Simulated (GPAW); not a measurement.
Runs of GPAW 26.7.0 on BN. Symmetry: P6_3/mmc, No. 194, hexagonal system. The conventional cell has a = 2.498 Å, b = 2.498 Å, c = 6.636 Å, α = 90.00°, β = 90.00°, γ = 120.00°. N (site symmetry -6m2) is surrounded by 3 B at 1.44 Å. B (site symmetry -6m2) is surrounded by 3 N at 1.44 Å. 

| task | level | potentials or basis | cell | k mesh | cutoff (eV) | smearing | band path | band points | optimizer | fmax | max steps | gap on the mesh (eV) | pressure (GPa) | relaxed volume (Å³/atom) | largest force (eV/Å) |
| --- | --- | --- | --- | --- | --- | --- | --- | --- | --- | --- | --- | --- | --- | --- | --- |
| band structure | PBEsol | PAW data sets generated in the run's folder for this functional, pw | as given | 10 × 10 × 4 | 800 | fermi-dirac 0.05 eV | GMKGALHA,LM,KH | 60 | - | - | - | 4.14 | (d) | - | - |
| relaxation of cell and atoms | PBEsol+D4 | PAW data sets generated in the run's folder for this functional, pw | relaxed | 9 × 9 × 3 | 800 | fermi-dirac 0.05 eV | - | - | BFGS | 0.02 eV/Å | 60 | 4.26 | -0.2 | 8.51 | 0.01 |
| band structure | r2SCAN | GPAW PAW data sets (gpaw-data 1.2.1), pw | as given | 9 × 9 × 3 | 800 | fermi-dirac 0.05 eV | GMKGALHA,LM,KH | 100 | - | - | - | 5.02 | 0.2 | - | 0.01 |
| relaxation of cell and atoms | PBE+D4 | GPAW PAW data sets (gpaw-data 1.2.1), pw | relaxed | 9 × 9 × 3 | 800 | fermi-dirac 0.05 eV | - | - | LBFGS | 0.01 eV/Å | 60 | 4.39 | -0.1 | (a) | 0.01 |
| single point | TB-mBJ | GPAW PAW data sets for LDA (gpaw-data 1.2.1), pw | as given | 9 × 9 × 3 | 800 | fermi-dirac 0.05 eV | - | - | - | - | - | 6.10 | - | - | - |
| relaxation of cell and atoms | RPBE+D3 | the program's PAW data sets (release 1.2.1) made for this functional, pw | relaxed | 9 × 9 × 3 | 800 | fermi-dirac 0.05 eV | - | - | LBFGS | 0.05 eV/Å | 100 | 4.49 | -0.7 | - | - |
| band structure | rSCAN | GPAW PAW data sets (gpaw-data 1.2.1), pw | as given | 9 × 9 × 3 | 800 | fermi-dirac 0.05 eV | GMKGALHA,LM,KH | 100 | - | - | - | 4.98 | (c) | - | 0.01 |
| relaxation of cell and atoms | PBEsol+D3(BJ) | PAW data sets generated in the run's folder for this functional, pw | relaxed | 9 × 9 × 3 | 800 | fermi-dirac 0.05 eV | - | - | BFGS | 0.02 eV/Å | 60 | 4.24 | 0.1 | (b) | 0.01 |
| dielectric tensor | LDA | the program's PAW data sets (release 1.2.1) made for this functional, pw | as given | 10 × 10 × 4 | 600 | fermi-dirac 0.001 eV | - | - | - | - | - | 4.04 | - | - | - |
| relaxation of cell and atoms | revPBE+D3 | the program's PAW data sets (release 1.2.1) made for this functional, pw | relaxed | 9 × 9 × 3 | 800 | fermi-dirac 0.05 eV | - | - | LBFGS | 0.02 eV/Å | 60 | 4.44 | 0.0 | 8.70 | 0.01 |
| band structure | PBE | GPAW PAW data sets (gpaw-data 1.2.1), pw | as given | 9 × 9 × 3 | 800 | fermi-dirac 0.05 eV | GMKGALHA,LM,KH | 100 | - | - | - | 4.43 | 4.3 | - | - |

Alike in all rows: no spin polarisation.

Problem. Fill in the values left out.

Solution. (a) 8.68; (b) 8.42; (c) -0.9; (d) 1.4.

Caveats: an odd mesh through Γ misses points on the zone boundary, where band edges often lie (some runs); the real-space grid changes only in steps as the cell moves (some runs); the PAW data sets were made with another functional, which shifts forces and pressure a little (some runs); the mesh misses the band edges, which the band path finds closer together (some runs); this functional lacks dispersion, which binds the layers, so the pressure and a relaxed spacing across them are unreliable (some runs); a model potential gives levels but no total energy (some runs); the long-wavelength limit can be off by a per cent or two (some runs).

Not every run made on this cell is shown here.

Run times: 11 timed runs behind this (inputs of 4 atoms) took 54 s to 12 min of wall time each (median 2.7 min), on one thread of various Arm Neoverse and Intel Xeon processors. For example: PBEsol+D3(BJ) cell relaxation, 54 s; PBE band structure, 69 s; TB-mBJ single point, 87 s; revPBE+D3 cell relaxation, 2.7 min; rSCAN band structure, 3.4 min; PBE+D4 cell relaxation, 5.4 min. The times give a sense of scale, and aren't a controlled comparison. The hosts were shared with other jobs.
